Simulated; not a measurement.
**Rb3YP2O8: the band gap up the ladder of functionals**

The task here is to estimate one member of a computed series from the others.

The runs shown are made with an electronic-structure code. PAW datasets, plane waves. (Simulation; spin polarisation is off.)

## The cell

The cell was relaxed beforehand with r2SCAN.

It is trigonal, P-3m1 (No. 164); conventional cell a = 5.701 Å, c = 8.087 Å, 16.26 Å³ an atom. Near Rb stand 7 O at 2.72–2.95 Å; near Rb stand 12 O at 3.30–3.36 Å; near Y stand 6 O at 2.24 Å; near P stand 4 O at 1.51–1.55 Å; near O stand 1 P at 1.51 Å.

Structure file:

```
Rb Y P O
1.0
     5.70065    0.00000    0.00000
    -2.85033    4.93691    0.00000
     0.00000    0.00000    8.08692
Rb Y P O
3 1 2 8
Direct
  0.33333 0.66667 0.75048
  0.66667 0.33333 0.24952
  0.00000 0.00000 0.00000
  0.00000 0.00000 0.50000
  0.33333 0.66667 0.27344
  0.66667 0.33333 0.72656
  0.33333 0.66667 0.08626
  0.66667 0.33333 0.91374
  0.18570 0.81430 0.34001
  0.81430 0.18570 0.65999
  0.18570 0.37140 0.34001
  0.81430 0.62860 0.65999
  0.62860 0.81430 0.34001
  0.37140 0.18570 0.65999
```

Set-up of the first run:

input.yaml

```yaml
crystal:
  lattice:
    - [5.7006513109, 0.0, 0.0]
    - [-2.8503256555, 4.9369088534, 0.0]
    - [0.0, 0.0, 8.0869160039]
  atoms:
    - { symbol: Rb, position: [0.3333333333, 0.6666666667, 0.7504823589] }
    - { symbol: Rb, position: [0.6666666667, 0.3333333333, 0.2495176411] }
    - { symbol: Rb, position: [0.0, 0.0, 0.0] }
    - { symbol: "Y", position: [0.0, 0.0, 0.5] }
    - { symbol: P, position: [0.3333333333, 0.6666666667, 0.2734446638] }
    - { symbol: P, position: [0.6666666667, 0.3333333333, 0.7265553362] }
    - { symbol: O, position: [0.3333333333, 0.6666666667, 0.0862584569] }
    - { symbol: O, position: [0.6666666667, 0.3333333333, 0.9137415431] }
    - { symbol: O, position: [0.1857018382, 0.8142981618, 0.3400075869] }
    - { symbol: O, position: [0.8142981618, 0.1857018382, 0.6599924131] }
    - { symbol: O, position: [0.1857018382, 0.3714036765, 0.3400075869] }
    - { symbol: O, position: [0.8142981618, 0.6285963235, 0.6599924131] }
    - { symbol: O, position: [0.6285963235, 0.8142981618, 0.3400075869] }
    - { symbol: O, position: [0.3714036765, 0.1857018382, 0.6599924131] }
kpoints:
  mp_grid: { grid: [6, 6, 4] }
  band_path:
    path:
      - [[0.0, 0.0, 0.0], [0.5, 5.113123155857e-17, -5.50202083082e-18], [0.3333333333333, 0.3333333333333, -3.668013887213e-18], [0.0, 0.0, 0.0], [1.434977026381e-34, -9.909583129913e-35, 0.5], [0.5, 5.18097307062e-17, 0.5], [0.3333333333333, 0.3333333333333, 0.5], [1.434977026381e-34, -9.909583129913e-35, 0.5]]
      - [[0.5, 5.18097307062e-17, 0.5], [0.5, 5.113123155857e-17, -5.50202083082e-18]]
      - [[0.3333333333333, 0.3333333333333, 0.5], [0.3333333333333, 0.3333333333333, -3.668013887213e-18]]
    npoints: 10
hamiltonian:
  xc: pbe
scf:
  occupations: { method: fermi_dirac, width: 0.02 }
  n_extra_bands: 7
output:
  forces: true
  stress: true
  eigenvalues: true
  write_density: true
  write_potential: true
  elf: true
  volumetric_format: npy
```

Steps of the session up to this table: PBE band path; r2SCAN at the same geometry; HSE06 at the same geometry; PBE+SOC; Single point with PBE0.

One of the session's tables, all rows but one given; the rest of the session is left out.

| level | gap (eV) |
| --- | --- |
| PBE | 4.87 |
| r2SCAN | 5.55 |
| HSE06 | 6.53 |
| PBE+SOC | ? |
| PBE0 | 7.28 |

Estimate the missing values for PBE+SOC.

As computed: gap (eV): 4.86. In the column «gap (eV)» it is the lowest.

Meshes: PBE 6×6×4, r2SCAN 6×6×4, HSE06 6×6×2, PBE+SOC 6×6×4, PBE0 6×6×2

Against HSE06, PBE is short by 1.66 eV, at 75 % of it, and r2SCAN 85 %. PBE0 lies 0.75 eV above HSE06, which differs from it by screening the long-range exchange.

To keep in mind: Warnings in the runs' records: stress scf threshold loose, stress exchange threshold loose.

Run times: 5 timed runs behind this (inputs of 14 atoms) took 4.8 to 79 s of wall time each (median 7.8 s), on one NVIDIA H100 GPU, with 2 threads of AMD EPYC 7R13 (Zen 3). For example: r2SCAN single point, 4.8 s; PBE band structure, 5.8 s; HSE06 single point, 77 s; PBE0 single point, 79 s. This isn't a like-for-like benchmark. The hosts were shared with other jobs. The program was a development build.
